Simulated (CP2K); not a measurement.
# CuCl2 (P4/mmm) in CP2K: further runs

Aim: see how the results for CuCl2 move with the level of theory and the settings. Levels: r2SCAN, SCAN, TASK. Tasks: band structure.

Everything below comes from runs of CP2K 2026.2. Logs are shortened: lines on timing, memory, paths and dates and some standing lists are left out, and cuts for length are marked.

### 1 The crystal as given

Symmetry: P4/mmm, No. 123, tetragonal system. The conventional cell has a = 4.521 Å, b = 4.521 Å, c = 4.318 Å, α = 90.00°, β = 90.00°, γ = 90.00°. Cu (site symmetry 4/mmm) has 4 Cl at 2.26 Å as nearest neighbours. Around Cl (site symmetry mmm) lie 2 Cu at 2.26 Å.

Measurements of this composition are mostly on another form, of space group No. 12.

### 2 Band structure, r2SCAN

Input file cucl2_bands.inp:

```
&GLOBAL
  PROJECT cucl2_bands
  RUN_TYPE ENERGY_FORCE
  PRINT_LEVEL LOW
&END GLOBAL
&FORCE_EVAL
  METHOD QS
  STRESS_TENSOR ANALYTICAL
  &DFT
    BASIS_SET_FILE_NAME BASIS_MOLOPT_UZH
    POTENTIAL_FILE_NAME POTENTIAL_UZH
    &MGRID
      CUTOFF 675
      REL_CUTOFF 60
      NGRIDS 4
    &END MGRID
    &QS
      METHOD GPW
      EPS_DEFAULT 1.0E-9
    &END QS
    &KPOINTS
      SCHEME MONKHORST-PACK 6 6 6
      GAMMA_CENTERED T
      SYMMETRY T
      SYMMETRY_BACKEND SPGLIB
    &END KPOINTS
    &SCF
      SCF_GUESS ATOMIC
      EPS_SCF 1.0E-6
      MAX_SCF 100
      ADDED_MOS 15
      CHOLESKY OFF
      EPS_EIGVAL 1.0E-7
      &DIAGONALIZATION ON
        ALGORITHM STANDARD
      &END DIAGONALIZATION
      &MIXING ON
        METHOD BROYDEN_MIXING
        ALPHA 0.4
        BETA 1.5
        NBUFFER 8
      &END MIXING
      &SMEAR ON
        METHOD FERMI_DIRAC
        ELECTRONIC_TEMPERATURE 580.23
      &END SMEAR
    &END SCF
    &XC
      &XC_FUNCTIONAL
        &MGGA_X_R2SCAN
        &END MGGA_X_R2SCAN
        &MGGA_C_R2SCAN
        &END MGGA_C_R2SCAN
      &END XC_FUNCTIONAL
    &END XC
    &PRINT
      &KPOINTS ON
      &END KPOINTS
      &MULLIKEN ON
      &END MULLIKEN
      &MO ON
        ENERGIES T
        OCCUPATION_NUMBERS T
        &EACH
          QS_SCF 0
        &END EACH
        ADD_LAST NUMERIC
      &END MO
      &BAND_STRUCTURE
        FILE_NAME bands.bs
        ADDED_MOS 2
        &KPOINT_SET
          UNITS B_VECTOR
          NPOINTS 8
          SPECIAL_POINT GAMMA 0.00000000 0.00000000 0.00000000
          SPECIAL_POINT X 0.00000000 0.50000000 0.00000000
          SPECIAL_POINT M 0.50000000 0.50000000 0.00000000
          SPECIAL_POINT GAMMA 0.00000000 0.00000000 0.00000000
          SPECIAL_POINT Z 0.00000000 0.00000000 0.50000000
          SPECIAL_POINT R 0.00000000 0.50000000 0.50000000
          SPECIAL_POINT A 0.50000000 0.50000000 0.50000000
          SPECIAL_POINT Z 0.00000000 0.00000000 0.50000000
        &END KPOINT_SET
        &KPOINT_SET
          UNITS B_VECTOR
          NPOINTS 8
          SPECIAL_POINT X 0.00000000 0.50000000 0.00000000
          SPECIAL_POINT R 0.00000000 0.50000000 0.50000000
        &END KPOINT_SET
        &KPOINT_SET
          UNITS B_VECTOR
          NPOINTS 8
          SPECIAL_POINT M 0.50000000 0.50000000 0.00000000
          SPECIAL_POINT A 0.50000000 0.50000000 0.50000000
        &END KPOINT_SET
      &END BAND_STRUCTURE
    &END PRINT
  &END DFT
  &SUBSYS
    &CELL
      ABC 4.5206480000 4.5206480000 4.3177120000
      ALPHA_BETA_GAMMA 90.0000000000 90.0000000000 90.0000000000
      PERIODIC XYZ
    &END CELL
    &COORD
      SCALED
      Cu  0.0000000000 0.0000000000 0.0000000000
      Cl  0.0000000000 0.5000000000 0.0000000000
      Cl  0.5000000000 0.0000000000 0.0000000000
    &END COORD
    &KIND Cu
      BASIS_SET TZVP-MOLOPT-SCAN-GTH-q11
      POTENTIAL GTH-SCAN-q11
    &END KIND
    &KIND Cl
      BASIS_SET TZVP-MOLOPT-SCAN-GTH-q7
      POTENTIAL GTH-SCAN-q7
    &END KIND
    &PRINT
      &ATOMIC_COORDINATES ON
      &END ATOMIC_COORDINATES
      &CELL ON
      &END CELL
    &END PRINT
  &END SUBSYS
  &PRINT
    &FORCES ON
    &END FORCES
    &STRESS_TENSOR ON
    &END STRESS_TENSOR
  &END PRINT
&END FORCE_EVAL
```

Potentials or basis: POTENTIAL_UZH Cu GTH-SCAN-q11, Cl GTH-SCAN-q7; TZVP-MOLOPT-SCAN-GTH basis.

The run is started by

```
OMP_NUM_THREADS=1 cp2k.psmp -i cucl2_bands.inp -o cucl2_bands.out
```

cucl2_bands.out:

```text

 CP2K| version string:                                       CP2K version 2026.2
 CP2K| Input file name                                           cucl2_bands.inp

 GLOBAL| Force Environment number                                              1
 GLOBAL| Basis set file name                                    BASIS_MOLOPT_UZH
 GLOBAL| Potential file name                                       POTENTIAL_UZH
 GLOBAL| MM Potential file name                                     MM_POTENTIAL
 GLOBAL| Coordinate file name                                      __STD_INPUT__
 GLOBAL| Method name                                                        CP2K
 GLOBAL| Project name                                                cucl2_bands
 GLOBAL| Run type                                                   ENERGY_FORCE
 GLOBAL| FFT library                                                       FFTW3
[... 8 lines left out ...]
 GLOBAL| CPU model name                                                  UNKNOWN

 CELL| Volume [angstrom^3]:                                            88.237878
 CELL| Vector a [angstrom]:       4.521     0.000     0.000   |a| =     4.520648
 CELL| Vector b [angstrom]:       0.000     4.521     0.000   |b| =     4.520648
 CELL| Vector c [angstrom]:       0.000     0.000     4.318   |c| =     4.317712
 CELL| Angle (b,c), alpha [degree]:                                    90.000000
 CELL| Angle (a,c), beta  [degree]:                                    90.000000
 CELL| Angle (a,b), gamma [degree]:                                    90.000000
 CELL| Numerically orthorhombic:                                             YES
 CELL| Periodicity                                                           XYZ

 CELL_REF| Volume [angstrom^3]:                                        88.237878
 CELL_REF| Vector a [angstrom     4.521     0.000     0.000   |a| =     4.520648
 CELL_REF| Vector b [angstrom     0.000     4.521     0.000   |b| =     4.520648
 CELL_REF| Vector c [angstrom     0.000     0.000     4.318   |c| =     4.317712
 CELL_REF| Angle (b,c), alpha [degree]:                                90.000000
 CELL_REF| Angle (a,c), beta  [degree]:                                90.000000
 CELL_REF| Angle (a,b), gamma [degree]:                                90.000000
 CELL_REF| Numerically orthorhombic:                                         YES
 CELL_REF| Periodicity                                                       XYZ

[... 9 lines left out ...]

  Total number of            - Atomic kinds:                                   2
                             - Atoms:                                          3
                             - Shell sets:                                     3
                             - Shells:                                        24
                             - Primitive Cartesian functions:                 14
                             - Cartesian basis functions:                     76
                             - Spherical basis functions:                     68

  Maximum angular momentum of- Orbital basis functions:                        3
                             - Local part of the GTH pseudopotential:          0
                             - Non-local part of the GTH pseudopotential:      4

 MODULE QUICKSTEP: ATOMIC COORDINATES IN ANGSTROM

   Atom Kind Element         X             Y             Z       Z(eff)     Mass
      1    1 Cu   29      0.000000      0.000000      0.000000  11.0000  63.5460
      2    2 Cl   17      0.000000      2.260324      0.000000   7.0000  35.4530
      3    2 Cl   17      2.260324      0.000000      0.000000   7.0000  35.4530

 SCF PARAMETERS         Density guess:                                    ATOMIC
                        --------------------------------------------------------
                        max_scf:                                             100
[... 7 lines left out ...]
                        --------------------------------------------------------
                        level_shift [a.u.]:                             0.000000
                        added MOs                                        15    0
                        --------------------------------------------------------
                        Mixing method:                            BROYDEN_MIXING
[... 11 lines left out ...]
 *******************************************************************************
 BRILLOUIN| K-point scheme                                        Monkhorst-Pack
 BRILLOUIN| K-Point grid                                             6    6    6
 BRILLOUIN| Gamma-centered k-point mesh                                     ON
 BRILLOUIN| K-point symmetry accuracy                               0.100000E-05
 BRILLOUIN| K-Point point group symmetrization                                ON
 BRILLOUIN| Symmetry backend                                             SPGLIB
 BRILLOUIN| Symmetry reduction method                                    SPGLIB
[... 58 lines left out ...]
     1 NoMix/Diag. 0.40E+00    1.8     1.37399062       -77.4775109893 -7.75E+01
     2 Broy./Diag. 0.40E+00    2.2     0.03231549       -76.8325501781  6.45E-01
     3 Broy./Diag. 0.40E+00    2.2     0.03851601       -77.2327384642 -4.00E-01
     4 Broy./Diag. 0.40E+00    2.3     0.01583326       -77.4834667847 -2.51E-01
     5 Broy./Diag. 0.40E+00    2.3     0.04156723       -77.4920804073 -8.61E-03
     6 Broy./Diag. 0.40E+00    2.3     0.02131820       -77.4903499186  1.73E-03
     7 Broy./Diag. 0.40E+00    2.3     0.02731469       -77.5006970732 -1.03E-02
     8 Broy./Diag. 0.40E+00    2.3     0.01781774       -77.4572385378  4.35E-02
     9 Broy./Diag. 0.40E+00    2.3     0.00476311       -77.4773685577 -2.01E-02
    10 Broy./Diag. 0.40E+00    2.3     0.00277274       -77.4750399586  2.33E-03
    11 Broy./Diag. 0.40E+00    2.3     0.00153800       -77.4799954104 -4.96E-03
    12 Broy./Diag. 0.40E+00    2.2     0.00114689       -77.4758296070  4.17E-03
    13 Broy./Diag. 0.40E+00    2.3     0.00038414       -77.4746064723  1.22E-03
    14 Broy./Diag. 0.40E+00    2.3     0.00010377       -77.4752458358 -6.39E-04
    15 Broy./Diag. 0.40E+00    2.3     0.00003205       -77.4750472576  1.99E-04
    16 Broy./Diag. 0.40E+00    2.3     0.00003788       -77.4748499251  1.97E-04
    17 Broy./Diag. 0.40E+00    2.3     0.00002413       -77.4747455252  1.04E-04
    18 Broy./Diag. 0.40E+00    2.3     0.00001401       -77.4747567927 -1.13E-05
    19 Broy./Diag. 0.40E+00    2.3     0.00000314       -77.4747021542  5.46E-05
    20 Broy./Diag. 0.40E+00    2.3     0.00000200       -77.4747043023 -2.15E-06
    21 Broy./Diag. 0.40E+00    2.1     0.00000240       -77.4747098346 -5.53E-06
    22 Broy./Diag. 0.40E+00    2.1     0.00000035       -77.4747181429 -8.31E-06

  *** SCF run converged in    22 steps ***

  Electronic density on regular grids:        -24.9999999911        0.0000000089
  Core density on regular grids:               24.9999999761       -0.0000000239
  Total charge density on r-space grids:       -0.0000000150
  Total charge density g-space grids:          -0.0000000150

  Overlap energy of the core charge distribution:               0.00000001036285
  Self energy of the core charge distribution:               -132.83962094650852
  Core Hamiltonian energy:                                     37.23323575234711
  Hartree energy:                                              30.97864492800835
  Exchange-correlation energy:                                -12.84616098504238
  Electronic entropic energy:                                  -0.00081690249185
  Fermi energy:                                                -0.03860142138750

  Total energy:                                               -77.47471814291085
  Total energy (extrapolated to T->0):                        -77.47430969166493

 MO| EIGENVALUES AND OCCUPATION NUMBERS FOR K POINT 1
 MO|
 MO|  Index      Eigenvalue [a.u.]        Eigenvalue [eV]             Occupation
 MO|      1              -0.589217             -16.033411               2.000000
 MO|      2              -0.577865             -15.724514               2.000000
 MO|      3              -0.260428              -7.086608               2.000000
 MO|      4              -0.204942              -5.576757               2.000000
 MO|      5              -0.194537              -5.293634               2.000000
 MO|      6              -0.154409              -4.201670               2.000000
[... 462 lines left out ...]
 MO|     27               0.693559              18.872698               0.000000
 MO|     28               0.712355              19.384168               0.000000
 MO| Sum:                                                              23.986591
 MO| E(Fermi):           -0.038601 a.u.         -1.050398 eV

 [... the levels of further k-points ...]

 !-----------------------------------------------------------------------------!
                     Mulliken Population Analysis

 #  Atom  Element  Kind  Atomic population                           Net charge
       1     Cu       1         10.587701                              0.412299
       2     Cl       2          7.206149                             -0.206149
       3     Cl       2          7.206151                             -0.206151
 # Total charge                             25.000000                 -0.000000

 !-----------------------------------------------------------------------------!

 KPOINTS| Band Structure Calculation
 KPOINTS| Number of k-point sets                                               3
 KPOINTS| Number of added MOs/bands                                            2
 KPOINTS| Number of k-points in set    1                                      57
 KPOINTS| In units of b-vector [2pi/Bohr]
 KPOINTS| Special point     1       GAMMA     0.000000     0.000000     0.000000
 KPOINTS| Special point     2           X     0.000000     0.500000     0.000000
 KPOINTS| Special point     3           M     0.500000     0.500000     0.000000
 KPOINTS| Special point     4       GAMMA     0.000000     0.000000     0.000000
 KPOINTS| Special point     5           Z     0.000000     0.000000     0.500000
 KPOINTS| Special point     6           R     0.000000     0.500000     0.500000
 KPOINTS| Special point     7           A     0.500000     0.500000     0.500000
 KPOINTS| Special point     8           Z     0.000000     0.000000     0.500000
 KPOINTS| Number of k-points in set    2                                       9
 KPOINTS| In units of b-vector [2pi/Bohr]
 KPOINTS| Special point     1           X     0.000000     0.500000     0.000000
 KPOINTS| Special point     2           R     0.000000     0.500000     0.500000
 KPOINTS| Number of k-points in set    3                                       9
 KPOINTS| In units of b-vector [2pi/Bohr]
 KPOINTS| Special point     1           M     0.500000     0.500000     0.000000
 KPOINTS| Special point     2           A     0.500000     0.500000     0.500000

 ENERGY| Total FORCE_EVAL ( QS ) energy [hartree]            -77.474714332027375

 FORCES| Atomic forces [hartree/bohr]
 FORCES|   Atom     x               y               z               |f|
 FORCES|      1 -9.05661344E-08 -9.05874473E-08 -1.45022875E-07   1.93494043E-07
 FORCES|      2 -6.21642485E-09 -2.82476898E-09 -6.25135242E-09   9.25757337E-09
 FORCES|      3 -2.82793944E-09 -6.19792331E-09 -6.19446861E-09   9.20776500E-09
 FORCES| Sum    -9.96104987E-08 -9.96101396E-08 -1.57468696E-07
 FORCES| Total atomic force                                       2.11283747E-07

 STRESS| Analytical stress tensor [bar]
 STRESS|                        x                   y                   z
 STRESS|      x       -1.00946259596E+04  -1.83414964379E-02  -2.35606607048E-02
 STRESS|      y       -1.83414964379E-02  -1.00939735795E+04  -2.36093556111E-02
 STRESS|      z       -2.35606607048E-02  -2.36093556111E-02  -1.51774522364E+03
 STRESS| 1/3 Trace                                            -7.23544825422E+03
 STRESS| Determinant                                          -1.54650479154E+11

 STRESS| Eigenvectors and eigenvalues of the analytical stress tensor [bar]
 STRESS|                        1                   2                   3
 STRESS| Eigenvalues  -1.00946264749E+04  -1.00939730643E+04  -1.51774522351E+03
 STRESS|      x           0.999605637672     -0.028081473022     -0.000002746991
 STRESS|      y           0.028081473014      0.999605637672     -0.000002752877
 STRESS|      z           0.000002823212      0.000002674652      0.999999999992
```

It took 60 s on 1 thread of Arm Neoverse V2, shared host; peak memory 0.44 GiB.

Results:

```yaml
Free_energy: -2108.1942 eV
Pressure: -0.7 GPa
Band_gap_on_the_k_mesh: none (metal or under the smearing width)
Mulliken_charges: Cu +0.41; Cl -0.21 e
```

Stress tensor (GPa, compression positive):
```
-1.01  0.00  0.00
 0.00 -1.01  0.00
 0.00  0.00 -0.15
```

Levels at the corners of the path, in eV from the Fermi level:
```
point  band 11  band 12  band 13  band 14  band 15  band 16
    Γ    -1.13    -0.96    -0.96     2.60     8.16    10.27
    X    -1.09    -0.78    -0.73     5.98     8.45     8.67
    M    -0.76     0.00     1.93     6.80     7.78     8.28
    Γ    -1.13    -0.96    -0.96     2.60     8.16    10.27
    Z    -1.46    -0.93    -0.93     3.39     6.82     9.80
    R    -1.05    -1.05    -0.59     5.60     7.31     9.16
    A    -1.01     0.02     1.94     4.18     9.05     9.05
    Z    -1.46    -0.93    -0.93     3.39     6.82     9.80
    X    -1.09    -0.78    -0.73     5.98     8.45     8.67
    R    -1.05    -1.05    -0.59     5.60     7.31     9.16
    M    -0.76     0.00     1.93     6.80     7.78     8.28
    A    -1.01     0.02     1.94     4.18     9.05     9.05
```

Caveat: Mulliken charges move with the basis; the basis of atomic orbitals isn't converged, which shifts pressures, moduli and gaps; an odd number of electrons without spin polarisation forces a metal; a magnetic or distorted state may lie lower; the run has no spin polarisation; semilocal functionals often make such compounds metallic where correlation or magnetic order opens a gap, which also shifts bond lengths.

(Continued in part 2 of 2.)
